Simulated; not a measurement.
A run on Cu2S: DFT, r2SCAN, PAW with the program's default frozen-core files, scalar-relativistic.

Command: `dft run input.yaml --threads 1 --pin off --max-ram 3072MiB --backend cpu --events-out ev --progress --plain --runs-dir out`

```yaml
crystal:
  lattice:
    - [0.0, 2.776478, 2.776478]
    - [2.776478, 0.0, 2.776478]
    - [2.776478, 2.776478, 0.0]
  atoms:
    - { symbol: Cu, position: [0.75, 0.75, 0.75] }
    - { symbol: Cu, position: [0.25, 0.25, 0.25] }
    - { symbol: S, position: [0.0, 0.0, 0.0] }
kpoints:
  mp_grid: { grid: [11, 11, 11] }
scf:
  occupations: { method: fermi_dirac, width: 0.05 }
hamiltonian:
  xc: r2scan
  pseudopotentials: { kind: paw }
output:
  forces: true
  stress: true
relax:
  f_tol: 0.01
  max_steps: 30
  cell: { stress_tol: 0.05, fix: [volume] }
```

Q: How does the run end?

A: It is refused before any iteration. The log ends:
```
Error: inconsistent input (relax.cell.fix, crystal.symmetry): fixing [volume] (`angles` and `shape` written out) leaves nothing of the cell free to relax: remove `relax.cell` for a fixed-cell relaxation, or fix less. These quantities alone would leave part of the cell free, but the crystal's symmetry holds that part; under `crystal.symmetry.detect: false` it is free to relax, which serves a start that departs from that symmetry: one that keeps it exactly pays for more k-points and feels next to no stress along that part
```

Cost: the run behind this (3 atoms in its input) lasted 0.22 s of wall time on one thread of AMD EPYC 7R43 (Zen 3), with a peak memory of 0.13 GiB. The host was shared with other jobs. The program was a development build.
